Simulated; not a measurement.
Input file:

```yaml
crystal:
  lattice:
    - [-2.71768392, 3.5363967, 5.012015115]
    - [2.71768392, -3.5283201, 5.006141835]
    - [2.71768392, 3.5283201, -5.006141835]
  atoms:
    - { symbol: Cs, position: [0.7678025823, 0.2758926001, 0.4919099822] }
    - { symbol: Cs, position: [0.2034618199, 0.7063930295, 0.4970687904] }
    - { symbol: S, position: [0.8580848634, 0.0073241658, 0.8507606976] }
    - { symbol: S, position: [0.1706507344, 0.0103902046, 0.1602605298] }
basis:
  ecutwfc: 420
kpoints:
  mp_grid: { grid: [6, 6, 6] }
hamiltonian:
  xc: pbesol
scf:
  occupations: { method: gaussian, width: 0.02 }
output:
  forces: true
  stress: true
  eigenvalues: true
```

Launched with
```bash
dft run input.yaml --threads 1 --pin off --max-ram 1331MiB --backend cpu --events-out ev --progress --plain --runs-dir out
```

All numbers below come from DFT PBEsol, scalar-relativistic, plane waves, PAW.

Abridged output (final results; tables in files aren't shown):

```
SCF 1 converged in 7 iterations: F = -12945.055596 eV  dr2 = 2.42e-8
SCF converged after 7 iterations
Free energy (F): -12945.055596 eV
Harris-Foulkes:  -12945.055596 eV  (|F-HF|=7.30e-8)
Internal energy: -12945.055596 eV  (E = F + TS)
E sigma→0 (E₀):  -12945.055596 eV
Fermi energy:    3.781816 eV
--- Per-component energies (eV) ---
  E_band       = -163.751475
  E_kinetic    = 495.955860
  E_local      = -1051.218934  (includes V_loc(G=0)·N_el)
  E_nonlocal   = 119.249953
  E_hartree    = 375.879597
  E_xc         = -537.110817
  E_vxc        = -426.265590  (∫ρ·V_xc dr)
  E_paw        = -11135.104971  (= ΣΔE_a)
  E_vpaw       = -53.230287  (= ΣTr[D̂ρ^β])
  E_aug_tail   = 0.000000  (compensation charges beyond the density's cutoff)
  E_ewald      = -1213.118503
  E_core_change = 0.412219  (= ΣΔE_core)
  E_smearing   =  0.000000  (= −TS)
--- Forces (eV/Å), atoms counted from 1 ---
  atom   1  Cs     0.00000000     0.06390706     0.22490243
  atom   2  Cs     0.00000000     0.01028298    -0.04681929
  atom   3  S      0.00000000     0.66668446    -0.06987674
  atom   4  S      0.00000000    -0.74086839    -0.10818919
--- Stress (GPa, compression-positive) ---
       -1.601098       0.000000       0.000000
        0.000000      -1.907978       0.026848
        0.000000       0.026848      -2.515316
  P = ⅓ Tr σ = -2.0081 GPa (-20.081 kbar)
--- Band table (eV; the first three rows and the last of 68) ---
  k-point 0: bands = ["-18.8328", "-18.6501", "-10.1565", "-6.8076", "-5.8126", "-5.6909", "-5.6644", "-5.4430", "-5.4311", "-5.3678", "-0.6562", "0.5359", "0.5712", "2.6988", "2.9257", "4.9135", "5.7249", "6.5414", "6.9489"]
  k-point 1: bands = ["-18.8295", "-18.6516", "-10.1690", "-6.8272", "-5.7927", "-5.6953", "-5.6543", "-5.4546", "-5.4136", "-5.3916", "-0.6237", "0.5457", "0.6054", "2.6782", "2.8506", "5.1152", "5.6357", "7.0086", "7.0707"]
  k-point 2: bands = ["-18.8241", "-18.6530", "-10.1946", "-6.8658", "-5.8232", "-5.7338", "-5.6163", "-5.4563", "-5.3820", "-5.3589", "-0.5463", "0.5741", "0.6705", "2.6025", "2.6805", "5.0366", "6.0909", "7.2261", "7.3969"]
  k-point 67: bands = ["-18.8249", "-18.6559", "-10.2097", "-7.0146", "-5.7400", "-5.6342", "-5.5329", "-5.3822", "-5.3389", "-5.3259", "-0.6545", "0.2661", "0.7411", "2.6202", "2.8688", "5.6425", "5.7754", "6.3833", "6.9125"]
```

Self-consistency was reached.

Run time: the PBEsol single point behind this (4 atoms in its input) took 37 s of wall time on one thread (processor not recorded). The program was a development build.
